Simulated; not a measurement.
# AgCl: gradients before and after relaxing the atoms

Start: a structure deposited in the COD (listed for 8.6 GPa).

```xyz
4
Lattice="3.5300 0.0000 0.0000 0.0000 4.0110 0.0000 -0.9726 0.0000 5.1520" Properties=species:S:1:pos:R:3 pbc="T T T"
Ag    0.3500    1.0028    1.0819
Ag    2.2075    3.0083    4.0701
Cl    0.4016    1.0028    3.6322
Cl    2.1559    3.0083    1.5198
```

Sites (sets of like atoms) are named by element and the number of their first atom in this list.

Level of theory: DFT, r2SCAN, plane waves and PAW, scalar-relativistic, 500 eV cutoff, Γ-centred 10×8×7 k-points, Fermi–Dirac smearing 0.01 eV.

The largest force at the start is 0.97 eV/Å. Relaxing the ions at fixed cell moves them by 0.134 Å at most (atom 3, Cl) and 0.113 Å rms.

```json
{"site": "Ag", "atom": "1", "moved (Å)": "0.088", "first shell before": "6 Cl at 2.55–2.80 Å; also 2 Ag at 3.03 Å", "first shell after": "6 Cl at 2.67–2.73 Å; also 2 Ag at 2.94 Å", "V_zz before (10²¹ V/m²)": "2.45", "η before": "0.16"}
{"site": "Cl", "atom": "3", "moved (Å)": "0.134", "first shell before": "6 Ag at 2.55–2.80 Å", "first shell after": "6 Ag at 2.67–2.73 Å", "V_zz before (10²¹ V/m²)": "-3.79", "η before": "0.50"}
```

(1) What are V_zz and η after the relaxation?

Results:

(1) 

| site | atom | V_zz after | η after | change of V_zz |
| --- | --- | --- | --- | --- |
| Ag | 1 | 2.79 | 0.17 | +0.34 |
| Cl | 3 | -3.52 | 0.06 | +0.27 |

The largest change of V_zz is on Ag, from 2.45 to 2.79. The whole tensor moves most on Cl, by 2.31 along its most changed direction. In per cent, |V_zz| changes by +14 on Ag, -7 on Cl (all sites that start above 0.5). Where |V_zz| stays above 0.1 and the axes keep their order, η moves most on Cl, from 0.50 to 0.06. On Ag V_xx and V_yy change places (or their axes turn by over 50°), so the two values of η hide a larger change.

Without spin–orbit coupling (the program notes it for Ag) the gradients can shift by some per cent, and by up to a factor of two, as the program warns.
Before: At this cell the r2SCAN pressure is 9 GPa, so with r2SCAN the cell would grow if it were relaxed.
After: At this cell the r2SCAN pressure is 8 GPa, so with r2SCAN the cell would grow if it were relaxed.

Of two timed runs behind this (inputs of 4 atoms), the shorter took 55 s of wall time and the longer 4.4 min, on one thread of Arm Neoverse V2. Launch command: `dft run input.yaml --threads 1 --pin off --max-ram 3072MiB --backend cpu --events-out ev --progress --plain --runs-dir out`. The hosts were shared with other jobs. The program was a development build.
